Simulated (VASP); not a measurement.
Here is a VASP 6.6.1 calculation.

File INCAR:

```
ALGO = Fast ; EDIFF = 1E-8
ENCUT = 520 ; ISIF = 2
ISMEAR = -1 ; LASPH = True
LCHARG = False ; LEFG = True
LREAL = False ; LWAVE = False
NBANDS = 17 ; NELM = 100
PREC = Accurate ; SIGMA = 0.02
```

File KPOINTS:

```
k-points
0
Gamma
  6 6 6
```

Contents of POSCAR:

```
TlBr
1.0
    0.0000000000      3.2968735000      3.2968735000
    3.2968735000      0.0000000000      3.2968735000
    3.2968735000      3.2968735000      0.0000000000
Tl Br
1 1
Direct
    0.0000000000      0.0000000000      0.0000000000
    0.5000000000      0.5000000000      0.5000000000
```

Potentials or basis: VASP PAW LDA potentials, release 64 (Tl_d, Br).

Command:

```console
$ cat potpaw_LDA.64/Tl_d/POTCAR potpaw_LDA.64/Br/POTCAR > POTCAR
$ mpirun -np 1 vasp_std > vasp.out
```

Task: Predict the band gap on the k mesh.

Result: 1.79 eV, direct.

Task: What does it give for the pressure?

Result: -1.7 GPa.

Electric field gradients, principal values (V/Å²):
```tsv
atom	Vxx	Vyy	Vzz
1 Tl	0.001	0.001	-0.002
2 Br	-0.001	-0.001	0.001
```

Caveat: spin-orbit coupling is left out, which as a rule narrows the gap of such compounds by several tenths of an eV. A k mesh can miss the band edges.

Time and hardware: the VASP run behind this (2 atoms in its input) needed 27 s (wall time) on one MPI rank of Intel Xeon Platinum 8259CL (Skylake/Cascade Lake). The host was shared with other jobs, which can slow a run.
